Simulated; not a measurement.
# InP: relaxing cell and atoms and elastic constants

The task, for InP: 2 runs in a chain (relaxing cell and atoms and elastic constants).

The COD entry's cell or inner coordinates are ideal or old and differ from later refinements, so a difference from it is no clean test against experiment.

Method: DFT PBE, scalar-relativistic, plane waves, PAW.

**Experimental background.**

From a printed reference work, data compilation, for a bulk crystal of InP: bulk modulus 71 GPa; lattice constant a 5.86875 Å at 291.15 K.

How close the calculation comes is told below.

### 1 Starting point

Symmetry: F-43m, No. 216, cubic system. The conventional cell has a = 5.861 Å, b = 5.861 Å, c = 5.861 Å, α = 90.00°, β = 90.00°, γ = 90.00°. In (site symmetry -43m) is surrounded by 4 P at 2.54 Å. P (site symmetry -43m) has 4 In at 2.54 Å as nearest neighbours.

As a file:

```cif
data_structure
_symmetry_space_group_name_H-M 'P 1'
_symmetry_Int_Tables_number 1
_cell_length_a 4.1444
_cell_length_b 4.1444
_cell_length_c 4.1444
_cell_angle_alpha 60.000
_cell_angle_beta 60.000
_cell_angle_gamma 60.000
_cell_volume 50.33
loop_
_atom_site_label
_atom_site_type_symbol
_atom_site_fract_x
_atom_site_fract_y
_atom_site_fract_z
_atom_site_occupancy
In1 In 0.00000 0.00000 0.00000 1
P1 P 0.25000 0.25000 0.25000 1
```

The structure rests on an entry of the Crystallography Open Database; cell or positions may have been set otherwise for this series.

### 2 Relaxing cell and atoms: InP, no spin

Contents of input.yaml:

```yaml
crystal:
  lattice:
    - [0.0, 2.9305, 2.9305]
    - [2.9305, 0.0, 2.9305]
    - [2.9305, 2.9305, 0.0]
  atoms:
    - { symbol: In, position: [0.0, 0.0, 0.0] }
    - { symbol: P, position: [0.25, 0.25, 0.25] }
scf:
  occupations: { method: fixed }
output:
  forces: true
  stress: true
  eigenvalues: true
  write_density: true
  write_potential: true
  elf: true
  volumetric_format: npy
hamiltonian:
  xc: pbe
relax:
  f_tol: 0.001
  max_steps: 60
  cell: { stress_tol: 0.03 }
kpoints:
  mp_grid: { grid: [10, 10, 10] }
```

The run is started by

```
$ dft run input.yaml --threads 8 --pin off --max-ram 16384MiB --backend cpu --events-out ev --progress --plain --runs-dir out
```

The program printed:

```text
Warning: RAYON_NUM_THREADS=8 ignored (pool sized by the plan → 8); use --threads N
Engine: dft, aarch64-unknown-linux-gnu
Pseudopotentials: kind: paw
Pseudopotential: In, paw, valence charge 13, recommended cutoff 420 eV (normal), In.paw
Pseudopotential: P, paw, valence charge 5, recommended cutoff 420 eV (normal), P.paw
Functional definition: PBE
  parameter kappa = 0.804
  parameter beta = 0.06672455060314922
  exchange = pbe_x(kappa = kappa, mu = beta*pi^2/3)
  correlation = pbe_c(beta = beta)
Crystal: 2 atoms, lattice volume = 50.333 Å³
Basis set: ecut = 420 eV, 941 PW (Γ), exchange–correlation on 60×60×60 points (8 copies of the dense FFT grid, shifted against one another)
Bands: 13, of which v1, the nominal top of the filled ones, is band 9 counted from 1 (8 counted from 0)
Symmetry: 24 space group operations
Space group: F-43m (ITA 216), of the structure as read, at distance tolerance 3.7e-5 Å
k-points: 47 of 1000 (time reversal used)
Non-local potential: In, projectors of the file, l = 0: 2, l = 1: 2, l = 2: 2, l = 3: 2
Non-local potential: P, projectors of the file, l = 0: 2, l = 1: 2, l = 2: 2
PAW form: soft (Blöchl's): semilocal exchange-correlation on the pseudo side does not see the compensation charge
PAW one-centre angular grid: In, 590 points (default); XC on 64 Gauss nodes
PAW one-centre angular grid: P, 110 points (default); XC on 64 Gauss nodes
Initial density: superposition of atomic densities (neutral atoms: chi_scale 0, normalization atom), corrected by the library's trained network
Initial wavefunctions: pseudopotential atomic-orbital guess
Functional: x = pbe(κ = 0.804, μ = 0.2195149727645171), c = pbe(β = 0.06672455060314922)
SCF iter   1: F=—  HF=-6353.985001 eV  |F-HF|=—  |Δ(HF+E_count)|=         —  Δρ=2.01e-3  dr2=4.31e-3  ethr=1.77e-3  ⟨swp⟩=5.1  Hψ=3244  notcnv=0  defer=85
preconditioner: auto → none  [insulator: Δε(μ)=0.702 eV  Ē_g=14.746 eV  n_scr=14 (ndim 8)  ℏωp=22.2 eV  f_vac=0.021  ε∞_Penn≈3.3]
SCF iter   2: F=—  HF=-6353.982869 eV  |F-HF|=—  |Δ(HF+E_count)|=   2.13e-3  Δρ=1.25e-3  dr2=7.84e-4  ethr=2.39e-5  ⟨swp⟩=3.0  Hψ=1599  notcnv=0  defer=88
SCF iter   3: F=—  HF=-6353.982646 eV  |F-HF|=—  |Δ(HF+E_count)|=   2.23e-4  Δρ=3.77e-4  dr2=7.11e-5  ethr=4.35e-6  ⟨swp⟩=2.0  Hψ=1131  notcnv=0  defer=88
SCF iter   4: F=—  HF=-6353.982692 eV  |F-HF|=—  |Δ(HF+E_count)|=   4.64e-5  Δρ=1.26e-4  dr2=6.12e-6  ethr=3.95e-7  ⟨swp⟩=2.0  Hψ=1128  notcnv=0  defer=80
SCF iter   5: F=—  HF=-6353.982694 eV  |F-HF|=—  |Δ(HF+E_count)|=   1.54e-6  Δρ=6.87e-5  dr2=2.24e-6  ethr=3.40e-8  ⟨swp⟩=2.0  Hψ=1034  notcnv=0  defer=86
SCF iter   6: F=-6353.982693 eV  HF=-6353.982693 eV  |F-HF|=4.90e-8  |Δ(HF+E_count)|=   5.13e-7  Δρ=1.38e-5  dr2=8.59e-8  ethr=5.56e-10  ⟨swp⟩=13.7  Hψ=5814  notcnv=0
SCF 1 converged in 6 iterations: F = -6353.982693 eV  dr2 = 8.59e-8
relax step   1: F+E_penalty+E_count = -6353.98269299 eV  Δ(F+E_penalty+E_count) = +0.000e0 eV  max|allowed force component| = 2.776e-16 eV/Å  Δτ_max = 0.0000 Å  P = +3.342 GPa  Ω = 50.333 Å³  (6 SCF iters, dr2 threshold 1.00e-7 eV, accepted)
Crystal: 2 atoms, lattice volume = 53.212 Å³
Basis set: ecut = 420 eV, 1037 PW (Γ), exchange–correlation on 60×60×60 points (8 copies of the dense FFT grid, shifted against one another)
Initial density: handed on by an earlier stage of this run
Initial wavefunctions: those handed on with the density
iter 1 solved again at ethr=3.47e-5 eV; its pass at ethr=3.10e-3 eV (dr2=6.25e-3 eV) is discarded
SCF iter   1: F=—  HF=-6354.008631 eV  |F-HF|=—  |Δ(HF+E_count)|=         —  Δρ=2.45e-3  dr2=6.17e-3  ethr=3.47e-5  ⟨swp⟩=2.1  Hψ=3995  notcnv=0  defer=85
preconditioner: auto → none  [insulator: Δε(μ)=0.394 eV  Ē_g=14.523 eV  n_scr=14 (ndim 8)  ℏωp=21.6 eV  f_vac=0.030  ε∞_Penn≈3.2]
SCF iter   2: F=—  HF=-6354.007268 eV  |F-HF|=—  |Δ(HF+E_count)|=   1.36e-3  Δρ=9.17e-4  dr2=4.83e-4  ethr=3.43e-5  ⟨swp⟩=2.1  Hψ=890  notcnv=0  defer=92
SCF iter   3: F=—  HF=-6354.007286 eV  |F-HF|=—  |Δ(HF+E_count)|=   1.77e-5  Δρ=3.99e-4  dr2=8.69e-5  ethr=2.68e-6  ⟨swp⟩=3.0  Hψ=1146  notcnv=0  defer=90
SCF iter   4: F=—  HF=-6354.007329 eV  |F-HF|=—  |Δ(HF+E_count)|=   4.37e-5  Δρ=2.08e-4  dr2=2.34e-5  ethr=4.83e-7  ⟨swp⟩=3.0  Hψ=1084  notcnv=0  defer=69
SCF iter   5: F=—  HF=-6354.007336 eV  |F-HF|=—  |Δ(HF+E_count)|=   6.61e-6  Δρ=4.62e-5  dr2=1.16e-6  ethr=1.30e-7  ⟨swp⟩=3.0  Hψ=1088  notcnv=0  defer=73
SCF iter   6: F=-6354.007337 eV  HF=-6354.007337 eV  |F-HF|=9.83e-9  |Δ(HF+E_count)|=   9.26e-7  Δρ=4.78e-6  dr2=1.73e-8  ethr=1.11e-9  ⟨swp⟩=14.2  Hψ=5786  notcnv=0
SCF 2 converged in 6 iterations: F = -6354.007337 eV  dr2 = 1.73e-8
  Residual-converged pass: ⟨swp⟩=1.0  Hψ=799  notcnv=0  max |occ|·‖R‖ = 7.0e-9 eV (tolerance 1.0e-8 eV)  dr2=1.73e-8  dr2_onsite=7.56e-10  max |Δocc| = 0.0e0
relax step   2: F+E_penalty+E_count = -6354.00733685 eV  Δ(F+E_penalty+E_count) = -2.464e-2 eV  max|allowed force component| = 6.939e-17 eV/Å  Δτ_max = 0.0000 Å  P = -0.335 GPa  Ω = 53.212 Å³  energy of the carried Pulay correction = -6.778e-4 eV  (6 SCF iters, dr2 threshold 2.00e-7 eV, accepted)
Crystal: 2 atoms, lattice volume = 52.937 Å³
iter 1 solved again at ethr=2.54e-7 eV; its pass at ethr=3.10e-3 eV (dr2=4.57e-5 eV) is discarded
SCF iter   1: F=—  HF=-6354.007724 eV  |F-HF|=—  |Δ(HF+E_count)|=         —  Δρ=2.18e-4  dr2=4.81e-5  ethr=2.54e-7  ⟨swp⟩=2.8  Hψ=3702  notcnv=0  defer=88
preconditioner: auto → none  [insulator: Δε(μ)=0.442 eV  Ē_g=14.527 eV  n_scr=14 (ndim 8)  ℏωp=21.7 eV  f_vac=0.019  ε∞_Penn≈3.2]
SCF iter   2: F=—  HF=-6354.007714 eV  |F-HF|=—  |Δ(HF+E_count)|=   9.75e-6  Δρ=8.25e-5  dr2=3.79e-6  ethr=2.54e-7  ⟨swp⟩=2.0  Hψ=788  notcnv=0  defer=88
SCF iter   3: F=—  HF=-6354.007714 eV  |F-HF|=—  |Δ(HF+E_count)|=   7.74e-8  Δρ=3.52e-5  dr2=6.55e-7  ethr=2.11e-8  ⟨swp⟩=3.0  Hψ=1085  notcnv=0  defer=88
SCF iter   4: F=-6354.007715 eV  HF=-6354.007715 eV  |F-HF|=1.10e-8  |Δ(HF+E_count)|=   2.70e-7  Δρ=1.83e-5  dr2=1.75e-7  ethr=1.11e-9  ⟨swp⟩=13.1  Hψ=5370  notcnv=0
SCF 3 converged in 4 iterations: F = -6354.007715 eV  dr2 = 1.75e-7
relax step   3: F+E_penalty+E_count = -6354.00771458 eV  Δ(F+E_penalty+E_count) = -3.777e-4 eV  max|allowed force component| = 1.041e-16 eV/Å  Δτ_max = 0.0000 Å  P = -0.029 GPa  Ω = 52.937 Å³  energy of the carried Pulay correction = -6.145e-4 eV  (4 SCF iters, dr2 threshold 2.00e-7 eV, accepted)
Initial wavefunctions: pseudopotential atomic-orbital guess (no wavefunctions were taken with the density)
iter 1 solved again at ethr=1.11e-6 eV; its pass at ethr=3.10e-3 eV (dr2=1.99e-4 eV) is discarded
SCF iter   1: F=—  HF=-6354.008336 eV  |F-HF|=—  |Δ(HF+E_count)|=         —  Δρ=7.51e-5  dr2=6.08e-7  ethr=1.11e-6  ⟨swp⟩=2.8  Hψ=4809  notcnv=0  defer=92
eigensolver tolerance schedule: the retry pair's looser diagonalisation over-reported the residual by 326.38 of it (diagonalisation noise at 0.13 of the residual, at the tolerance the schedule requests for it); recorded, not acted on — ethr = c·dr2/N_el stays at c = 1.0e-1
preconditioner: auto → none  [insulator: Δε(μ)=0.440 eV  Ē_g=14.528 eV  n_scr=14 (ndim 8)  ℏωp=21.7 eV  f_vac=0.019  ε∞_Penn≈3.2]
SCF iter   2: F=—  HF=-6354.008337 eV  |F-HF|=—  |Δ(HF+E_count)|=   1.25e-6  Δρ=3.43e-5  dr2=1.51e-7  ethr=3.38e-9  ⟨swp⟩=2.3  Hψ=1031  notcnv=0  defer=89
SCF iter   3: F=—  HF=-6354.008338 eV  |F-HF|=—  |Δ(HF+E_count)|=   7.05e-7  Δρ=9.97e-6  dr2=2.83e-8  ethr=8.37e-10  ⟨swp⟩=2.4  Hψ=991  notcnv=0  defer=88
SCF iter   4: F=—  HF=-6354.008338 eV  |F-HF|=—  |Δ(HF+E_count)|=   3.28e-8  Δρ=1.86e-6  dr2=8.67e-10  ethr=1.57e-10  ⟨swp⟩=2.0  Hψ=1036  notcnv=0  defer=89
SCF iter   5: F=—  HF=-6354.008338 eV  |F-HF|=—  |Δ(HF+E_count)|=   1.49e-9  Δρ=5.81e-7  dr2=7.48e-11  ethr=4.81e-12  ⟨swp⟩=2.6  Hψ=862  notcnv=0  defer=89
SCF iter   6: F=-6354.008338 eV  HF=-6354.008338 eV  |F-HF|=2.73e-12  |Δ(HF+E_count)|=  1.76e-10  Δρ=1.31e-7  dr2=4.42e-12  ethr=1.00e-12  ⟨swp⟩=10.9  Hψ=4890  notcnv=0
SCF 4 converged in 6 iterations: F = -6354.008338 eV  dr2 = 4.42e-12
relax step   4: F+E_penalty+E_count = -6354.00833820 eV  Δ(F+E_penalty+E_count) = -6.236e-4 eV  max|allowed force component| = 7.170e-17 eV/Å  Δτ_max = 0.0000 Å  P = -0.028 GPa  Ω = 52.937 Å³  stress off target by 2.81e-2 GPa  SCF on the basis re-selected at this cell (its energy is not comparable with the rows above)  (6 SCF iters)
basis re-selected at this cell: Δ(F+E_penalty+E_count) = -6.236e-4 eV, ΔP = +0.001 GPa vs the last step (what re-selecting the basis moved, of the pressure what is left beyond the Pulay correction that the steps carried, after the strain that the cell walked since its last selection, with what the two solves' SCF thresholds leave and, on support functions, any second-order correction that the steps lacked; it is no measure of the basis error at this ecutwfc). This SCF's stress stands 2.81e-2 GPa from its target on what of the cell is left free (relax.cell.stress_tol is 3.00e-2 GPa) and its largest allowed force component is 7.17e-17 eV/Å (relax.f_tol is 1.00e-3 eV/Å): within both
SCF converged after 6 iterations
Free energy (F): -6354.008338 eV
Harris-Foulkes:  -6354.008338 eV  (|F-HF|=2.73e-12)
Internal energy: -6354.008338 eV  (E = F + TS)
E sigma→0 (E₀):  -6354.008338 eV
Fermi energy:    6.372237 eV
--- Per-component energies (eV) ---
  E_band       = -61.268153
  E_kinetic    = 312.180062
  E_local      = -1428.552049  (includes V_loc(G=0)·N_el)
  E_nonlocal   = 401.287988
  E_hartree    = 562.558255
  E_xc         = -275.994790
  E_vxc        = -159.055225  (∫ρ·V_xc dr)
  E_paw        = -4725.127685  (= ΣΔE_a)
  E_vpaw       = -312.245412  (= ΣTr[D̂ρ^β])
  E_aug_tail   = 0.000028  (compensation charges beyond the density's cutoff)
  E_ewald      = -1200.360148
  E_smearing   = -0.000000  (= −TS)
  E_closure    = -0.000000  (closes the sum)
  Σ components = -6354.008338   (vs F -6354.008338, Δ=0.00e0)
--- Forces (eV/Å), atoms counted from 1 ---
  atom   1  In     0.00000000    -0.00000000    -0.00000000
  atom   2  P     -0.00000000     0.00000000     0.00000000
  max |Σ_I F_I| component: 6.48e-17 eV/Å
--- Stress (GPa, compression-positive) ---
       -0.028134      -0.000000       0.000000
       -0.000000      -0.028134       0.000000
        0.000000       0.000000      -0.028134
  P = ⅓ Tr σ = -0.0281 GPa (-0.281 kbar)
--- Band table (eV; the first three rows and the last of 47) ---
  k-point 0: bands = ["-7.7216", "-7.7216", "-7.7216", "-7.5931", "-7.5931", "-4.8112", "6.3722", "6.3722", "6.3722", "6.8124", "10.4595", "10.4595", "10.4595"]
  k-point 1: bands = ["-7.7315", "-7.7175", "-7.7175", "-7.5931", "-7.5931", "-4.7053", "5.1852", "6.2587", "6.2587", "7.6674", "10.5029", "10.6343", "10.6343"]
  k-point 2: bands = ["-7.7567", "-7.7075", "-7.7075", "-7.5921", "-7.5921", "-4.4016", "3.7286", "5.9990", "5.9990", "8.0436", "10.9894", "10.9894", "11.0513"]
  k-point 46: bands = ["-7.8513", "-7.6673", "-7.6403", "-7.6125", "-7.5779", "-2.5944", "0.9608", "3.6781", "3.7259", "10.1622", "10.2575", "12.3862", "12.9039"]
--- Relaxed structure (3 steps of the walk, 3 accepted, 1 SCFs on fresh bases) ---
  F+E_penalty+E_count = -6354.00833820 eV   max|allowed force component| = 7.170e-17 eV/Å   (the final SCF, on the basis selected at the relaxed cell)
  cell:  # Å, volume = 52.9366 Å³
    - [7.643058049343378e-35, 2.9801769394518627, 2.9801769394518627]
    - [2.9801769394518627, 8.891424197402803e-33, 2.9801769394518627]
    - [2.9801769394518627, 2.9801769394518627, 8.713086176251458e-33]
  atoms:
    - { symbol: In, position: [-1.6525887525417972e-33, 1.4061380686498971e-33, 1.4855499556817318e-33] }
    - { symbol: P, position: [0.25, 0.25, 0.25] }
```

Wall time 4.6 s (8 threads of Arm Neoverse N1, shared host); peak memory 0.42 GiB.

Step by step:

```csv
step,energy from step 1 (eV/cell),largest force component (eV/Å),pressure (GPa),volume (Å³)
1,0.0000,0.0000,3.34,50.33
2,-0.0246,0.0000,-0.33,53.21
3,-0.0250,0.0000,-0.03,52.94
4,-0.0256,0.0000,-0.03,52.94
```

Step 1 is the start. Step 4 repeats the geometry before it on a plane-wave basis chosen anew for that cell, so its energy need not be comparable with the rows above.

Lengths and angles in the start's conventional setting:

|  | before | after | change |
| --- | --- | --- | --- |
| a (Å) | 5.861 | 5.960 | +1.7 % |
| b (Å) | 5.861 | 5.960 | +1.7 % |
| c (Å) | 5.861 | 5.960 | +1.7 % |
| volume (Å³/atom) | 25.17 | 26.47 | +5.2 % |
| shortest distance (Å) | 2.538 | 2.581 | +1.7 % |
| space group (0.01 Å) | F-43m | F-43m | same |

Forces and stress were held to the start's 24 operations: a distortion of lower symmetry was not tested.

Axes a, b and c in the maps are those of this run's conventional cell (a, b, c = 5.960, 5.960, 5.960 Å).

Density in a lattice plane of the grid's cell (edges 5.96 and 5.96 Å, at 0.000 of the third edge), which holds In.

Ten even steps from ' ' (0.01 e/Å³) to '@' (13.08 e/Å³):
```
**++::                                      ::++
::::..                                      ..::
                                                
                                                
                                                
                                                
                                                
                    ..::::::..                  
                    ::++**++::                  
                  ..--##@@##--..                
                    ::++**++::                  
                    ..::::::..                  
                                                
                                                
                                                
                                                
                                                
::::..                                      ..::
**++::                                      ::++
@@##--..                                  ..--##
```
Columns run along the first of these edges and rows up along the second, over one cell in 24 and 20 even steps from the bottom left corner. Atoms in the plane (fractional): In at (0.00, 0.00), In at (0.50, 0.50).

ELF in the same plane.

Ten even steps from '0' (0.00) to '9' (0.50):
```
002544431000000013444520
234445543100000134554443
444457765311011356775444
444679987532223578997644
345689998654345689998654
223578997644444679987532
011356775444444457765311
000134554443234445543100
000013444520002544431000
000012344410001444321000
000013444520002544431000
000134554443234445543100
011356775444444457765311
223578997644444679987532
345689998654345689998654
444679987532223578997644
444457765311011356775444
234445543100000134554443
002544431000000013444520
001444321000000012344410
```
Columns run along the first of these edges and rows up along the second, over one cell in 24 and 20 even steps from the bottom left corner. Atoms in the plane (fractional): In at (0.00, 0.00), In at (0.50, 0.50).

Both are smooth fields of the valence electrons: close to the nuclei they are not physical.

The highest ELF values outside the cores: 0.90 on the P–In line, 0.9 Å from P; 0.89 in the shell around P, 0.8 Å from P.

(Part 1 of 2 ends here.)
